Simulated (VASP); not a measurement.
# TiZn3 in VASP: the effect of Hubbard term

The system is TiZn3.

```xyz
4
Lattice="3.8808 0.0000 0.0000 0.0000 3.8808 0.0000 0.0000 0.0000 3.8808" Properties=species:S:1:pos:R:3 pbc="T T T"
Zn    1.9404    0.0000    1.9404
Zn    1.9404    1.9404    0.0000
Zn    0.0000    1.9404    1.9404
Ti    0.0000    0.0000    0.0000
```

The cell comes from a database or a generator and needn't be the stable form of this composition.

Alike in all runs:

- Program: VASP 6.6.1
- Task: single point
- Functional: PBE
- Potentials or basis: VASP PAW PBE potentials, release 64 (Zn, Ti_sv)
- Cutoff: 520 eV
- k mesh: 5 × 5 × 5
- Occupations: fermi-dirac, width 0.05 eV
- Spin: no spin polarisation
- Further INCAR settings: ALGO = Normal; EDIFF = 1e-06; NBANDS = 32

| Hubbard term | pressure (GPa) |
| --- | --- |
| none | 3.5 |
| Ti d U = 2 eV | 4.8 |
| Ti d U = 3 eV | ? |
| Ti d U = 4 eV | 6.0 |
| Ti d U = 5 eV | 6.6 |
| Ti d U = 6 eV | 7.2 |
| Ti d U = 8 eV | 8.3 |

Problem. What does the run with Hubbard term Ti d U = 3 eV give?

Solution. Pressure 5.4 GPa.

Worked out: A straight line through the other rows of the pressure, of slope 0.601 GPa per eV, gives 5.4 GPa, against the run's 5.4.

Caveats: U without spin polarisation on a metal has little footing (some runs); the U is typed as a test and isn't derived for this compound (some runs).

Wall time of the runs with 4 atoms in the input: PBE single point, 17 s; PBE+U single point (6 runs), 19 to 24 s each. They ran on one MPI rank of Intel Xeon Platinum 8375C (Ice Lake). Launch command: `mpirun -np 1 vasp_std > vasp.out`. This isn't a like-for-like benchmark. The hosts were shared with other jobs.
